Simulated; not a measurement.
**OsSi: energy along a strain**

OsSi, Pm-3m, a = 2.938 Å (as given, not relaxed at this level: -1.0 GPa). The structure is a Materials Project entry; whether it is the stable form wasn't checked. The program: PBEsol, PAW, 420 eV, Γ-centred 16×16×16 mesh on 2 atoms, Gaussian smearing 0.15 eV; no spin polarisation. Cell vectors (Å): 2.938 0.000 0.000; 0.000 2.938 0.000; 0.000 0.000 2.938. The cell is strained by x per cent times the pattern (0 0 0 1 0 0) in the order xx yy zz yz xz xy (engineering shears), with fractional coordinates held. y is the free energy over the start, V0 = 12.677 Å³/atom. Symmetry makes y even in x.

| x (%) | y (meV/atom) |
| --- | --- |
| -4.00 | 6.70 |
| -2.00 | 1.65 |
| 0.00 | 0.00 |
| 0.50 | 0.10 |
| 1.00 | 0.41 |
| 1.50 | 0.92 |
| 2.50 | ? |
| 3.00 | 3.73 |
| 3.50 | 5.10 |

Question: Fit y = c2 x² + c4 x⁴ to the other rows, get the stiffness along the pattern, and predict the missing energy.

Answer: Least squares on the rows shown. y = 0.4091 x² + 0.0006027 x⁴. The clamped-ion stiffness p·C·p = 2 × 4.091 eV × 160.2 / 12.677 Å³ = 103 GPa, which is C44 in these axes (second derivative at the start, which stands under stress). At x = 2.50 the fit asked for gives 2.58 meV/atom. The run gave 2.58 meV/atom, the same to the digits shown.

Spin–orbit coupling is left out, which can shift energies with elements as heavy as these.

Cost: 9 of the runs behind this (PBEsol single point; inputs of 2 atoms) took 2.2 to 11 s of wall time each (median 8 s), on one thread (processor not recorded). The program was a development build.
